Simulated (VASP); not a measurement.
Here is a VASP 6.6.1 calculation.

Contents of INCAR:

```
PREC = Accurate
ENCUT = 520
EDIFF = 1E-5
ISMEAR = 0
SIGMA = 0.05
LREAL = Auto
LASPH = True
NELM = 100
ALGO = Fast
ISIF = 2
LWAVE = False
LCHARG = False
GGA = PE
IBRION = 2
NSW = 15
EDIFFG = -0.01
NSIM = 16
```

File KPOINTS:

```
Automatic mesh
0
Gamma
  3 3 2
```

The input POSCAR:

```
CaF2
1.0
    0.0000000000      5.4620000000      5.4620000000
    5.4620000000      0.0000000000      5.4620000000
    8.1930000000      8.1930000000      0.0000000000
Ca F
12 24
Direct
    0.0022150000     -0.0004000000      0.0015320000
    0.0072910000     -0.0048390000      0.3317880000
    0.0040720000     -0.0020690000      0.6660800000
    0.0007720000      0.5022310000     -0.0004100000
    0.0002510000      0.4971010000      0.3325690000
   -0.0023390000      0.5007320000      0.6683710000
    0.5014630000     -0.0014190000     -0.0019170000
    0.5070750000     -0.0015460000      0.3333550000
    0.5017780000     -0.0027380000      0.6585640000
    0.5023430000      0.4988510000     -0.0007800000
    0.4900930000      0.5078330000      0.3358660000
    0.4979870000      0.5056550000      0.6703770000
    0.3723450000      0.3785740000      0.2457350000
    0.3694540000      0.3767940000      0.5825370000
    0.3723330000      0.3771270000      0.9149850000
    0.3734450000      0.8737740000      0.2511670000
    0.3766980000      0.8750640000      0.5854650000
    0.3778790000      0.8693670000      0.9174260000
    0.8721540000      0.3828690000      0.2479730000
    0.8707640000      0.3775120000      0.5815850000
    0.8729030000      0.3717020000      0.9190630000
    0.8773070000      0.8701290000      0.2491930000
    0.8719110000      0.8690330000      0.5881740000
    0.8768470000      0.8715180000      0.9199190000
    0.1299890000      0.1214030000      0.0827620000
    0.1175220000      0.1243390000      0.4203880000
    0.1262070000      0.1280510000      0.7475630000
    0.1167070000      0.6267280000      0.0828900000
    0.1226810000      0.6238020000      0.4207010000
    0.1275130000      0.6250600000      0.7499560000
    0.6230380000      0.1264420000      0.0855810000
    0.6224290000      0.1152080000      0.4222470000
    0.6215570000      0.1206140000      0.7524160000
    0.6246660000      0.6300710000      0.0811710000
    0.6305300000      0.6261650000      0.4154300000
    0.6173850000      0.6242980000      0.7518700000
```

Potentials or basis: VASP PAW PBE potentials, release 64 (Ca_sv, F).

The run is started by

```sh
$ cat potpaw_PBE.64/Ca_sv/POTCAR potpaw_PBE.64/F/POTCAR > POTCAR
$ mpirun -np 1 vasp_std > vasp.out
```

Task: Predict the band gap on the k mesh.

Result: 7.28 eV.

Task: Predict the energy gained by relaxing.

Result: 7.0 meV/atom.

Final structure:
```xyz
36
Lattice="0.0000 5.4620 5.4620 5.4620 0.0000 5.4620 8.1930 8.1930 0.0000" Properties=species:S:1:pos:R:3 pbc="T T T"
Ca    5.4619    5.4623   10.9189
Ca    8.1932    8.1924   10.9178
Ca   10.9244   10.9223   10.9171
Ca    2.7316    5.4618    8.1867
Ca    5.4633    8.1919    8.1861
Ca    8.1934   10.9231    8.1855
Ca    5.4625    2.7306    8.1879
Ca    8.1937    5.4609    8.1876
Ca   10.9239    8.1915    8.1863
Ca    2.7313    2.7305    5.4559
Ca    5.4624    5.4607    5.4557
Ca    8.1935    8.1910    5.4547
F     4.0978    4.0960    4.0911
F     6.8276    6.8259    4.0924
F     9.5582    9.5581    4.0919
F     6.8278    4.0961    6.8221
F     9.5589    6.8258    6.8215
F    12.2900    9.5579    6.8219
F     4.0969    6.8264    6.8204
F     6.8275    9.5577    6.8196
F     9.5593   12.2895    6.8215
F     6.8277    6.8269    9.5549
F     9.5591    9.5571    9.5529
F    12.2898   12.2893    9.5550
F     1.3660    1.3657    1.3617
F     4.0968    4.0952    1.3609
F     6.8277    6.8269    1.3618
F     4.0959    1.3659    4.0892
F     6.8287    4.0957    4.0892
F     9.5590    6.8262    4.0894
F     1.3660    4.0966    4.0924
F     4.0970    6.8266    4.0906
F     6.8279    9.5566    4.0895
F     4.0970    4.0955    6.8229
F     6.8278    6.8267    6.8240
F     9.5581    9.5572    6.8209
```

Timing: the PBE relaxation behind this (36 atoms in its input) took 24 min of wall time on one NVIDIA H100 GPU, with one MPI rank of AMD EPYC 7R13 (Zen 3). The host was shared with other jobs.
